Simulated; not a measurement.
## Debugging a calculation of YOF

Someone meant to compute YOF with PBE, plane waves and PAW and wrote this input.

```yaml
crystal:
  lattice:
    - [3.83226895, 0.0, 0.0]
    - [0.0, 3.83226895, 0.0]
    - [0.0, 0.0, 5.44665878]
  atoms:
    - { symbol: "Y", position: [0.5, 0.0, 0.71147552] }
    - { symbol: "Y", position: [0.0, 0.5, 0.28852448] }
    - { symbol: O, position: [0.0, 0.0, 0.5] }
    - { symbol: O, position: [0.5, 0.5, 0.5] }
    - { symbol: F, position: [0.5, 0.5, 0.0] }
    - { symbol: F, position: [0.0, 0.0, 0.0] }
basis:
  ecutwfc: 420
kpoints:
  mp_grid: { grid: [6, 6, 4] }
hamiltonian:
  xc: pbe
scf:
  occupations: { method: gaussian, width: 0.02 }
  max_iter: 1
output:
  forces: true
  stress: true
  eigenvalues: true
```

Command:

```bash
dft run input.yaml --threads 1 --pin off --max-ram 2560MiB --backend cpu --events-out ev --progress --plain --runs-dir out
```

Output, shortened (HF is the Harris–Foulkes energy, dr2 the density residual in eV):

```text
Pseudopotential: Y, paw, valence charge 11, recommended cutoff 420 eV (normal)
Pseudopotential: O, paw, valence charge 6, recommended cutoff 420 eV (normal)
Pseudopotential: F, paw, valence charge 7, recommended cutoff 420 eV (normal)
Crystal: 6 atoms, lattice volume = 79.991 Å³
Basis set: ecut = 420 eV, 1539 PW (Γ), exchange–correlation on 54×54×80 points (8 copies of the dense FFT grid, shifted against one another)
Bands: 30, of which v1, the nominal top of the filled ones, is band 24 counted from 1 (23 counted from 0)
Symmetry: 16 space group operations
Space group: P4/nmm (ITA 129), of the structure as read, at distance tolerance 4.3e-5 Å
k-points: 30 of 144
Initial density: superposition of atomic densities, corrected by the library's trained network
SCF iter   1: HF=-10461.608847 eV  Δρ=1.42e-3  dr2=7.15e-4
Error: did not converge after 1 iterations: dr2 = 7.15e-4 (threshold 1.00e-7), under the density mixer `msr1`, which `scf.mixing.algorithm: auto` chose by the deck's other keys (type `scf.mixing.algorithm: msr1` to keep it); raise `scf.max_iter`, which need not help a stalled SCF …
```

Problem. Why did this happen?

Solution. The fault is too few SCF iterations allowed. The limit came before the density residual met its threshold. The cure is a higher or no limit.

Mended input, as a difference:

```diff
 scf:
-  max_iter: 1
```

With the mended input the run converges and gives a pressure of 3.02 GPa, a largest force of 0.070 eV/Å, a gap on the mesh of 5.15 eV.

Time of the mended run: 3.4 s on 1 thread of Intel(R) Xeon(R) Platinum 8488C (Sapphire Rapids), on a shared host, peak memory 0.42 GiB.